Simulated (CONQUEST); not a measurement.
Runs of CONQUEST 1.3 on SnSe. Symmetry: Fm-3m, No. 225, cubic system. The conventional cell has a = 6.020 Å, b = 6.020 Å, c = 6.020 Å, α = 90.00°, β = 90.00°, γ = 90.00°. Sn (site symmetry m-3m) is surrounded by 6 Se at 3.01 Å. Se (site symmetry m-3m) has 6 Sn at 3.01 Å as nearest neighbours. Measurements of this composition are mostly on another form, of space group No. 62.

```csv
task,level,potentials or basis,spin,cell,smearing,pressure (GPa),moment (μB)
band structure,PBEsol,"PseudoDojo NC PBEsol, DZP, grid cutoff 100 Ha","collinear, ferrimagnetic start",volume scaled by 0.92,fermi-dirac 0.027 eV,-,0.00
single point,PBEsol,"PseudoDojo NC PBEsol, DZP, grid cutoff 100 Ha","collinear, ferrimagnetic start",volume scaled by 0.92,fermi-dirac 0.027 eV,4.2,0.00
single point,B86bPBE,"PseudoDojo NC PBE, SZP, multi-site functions of range 8 bohr, grid cutoff 100 Ha",off,as given,fermi-dirac 0.05 eV,(a),-
single point,LDA,"PseudoDojo NC LDA, DZP, multi-site functions of range 6.5 bohr, grid cutoff 120 Ha",off,as given,fermi-dirac 0.1 eV,-0.5,-
```

Alike in all rows: k mesh 5 × 5 × 4.

Fill in the values left out.

(a) 4.8.

Caveats: the basis of atomic orbitals isn't converged, which shifts pressures, moduli and gaps; multi-site functions contract the basis, which raises the energy a little and makes forces and stress less exact (some runs); the run breaks the cell's symmetry a little (some runs); the box holds several primitive cells, so bands are folded and the points are those of the box's own zone (some runs); the potentials were made for another functional, which shifts forces and pressure (some runs); the atomic basis is small (some runs).

Runs at the PBE level aren't shown here.

Wall time of the runs: PBEsol band structure, 9.4 s; LDA single point, 33 s; B86bPBE single point, 36 s; PBEsol single point, 44 s. They ran on one thread of Intel Xeon 6975P-C (Granite Rapids). Launch command of the longest: `Conquest`. The times give a sense of scale, and aren't a controlled comparison. The hosts were shared with other jobs, which can slow a run.
